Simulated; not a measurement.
# ThSb

```
CELL_PARAMETERS angstrom
0.00000 3.15900 3.15900
3.15900 0.00000 3.15900
3.15900 3.15900 0.00000
ATOMIC_POSITIONS crystal
Th 0.00000 0.00000 0.00000
Sb 0.50000 0.50000 0.50000
```

Atom numbers follow the list: Th1, Sb2.

The cell is COD entry 9008745, as deposited and not checked against the literature; nothing was relaxed.

Spin–orbit coupling is left out, though it moves levels of the heavy atoms by tenths of an eV or more.

All numbers are computed: DFT, PBE, all-electron LAPW, scalar-relativistic; DFT, PBE, PAW with the program's default frozen-core files, scalar-relativistic.

For LAPW: a Γ-centred 10×10×10 k mesh, Fermi–Dirac smearing of 0.05 eV, basis error target 0.5 meV/atom, no spin polarisation. PAW takes a cutoff of 420 eV at this cell. The runs share mesh, smearing and spin set-up. Values come from LAPW unless marked.

- Pressure at this cell: 2.12 GPa
- Band gap: none: with an odd electron count and no spin polarisation the bands can't all be full, a metal in this set-up (spin order or a larger cell could open a gap)
- Density of states at the Fermi level (0.2 eV bin): 1.61 states/eV per cell
- Löwdin charges (with 0.05 e of the cell spilling out of the atomic basis, so their sizes and signs hang on that basis): Th1 0.16, Sb2 -0.11 e
- Bader charges (from the PAW run): Th1 +1.56, Sb2 -1.56 e
- Volume per atom: 31.52 Å³

Cost: of two timed runs behind this (inputs of 2 atoms), the shorter needed 13 s of wall time and the longer 26 s, on one thread (processor not recorded). The program was a development build.
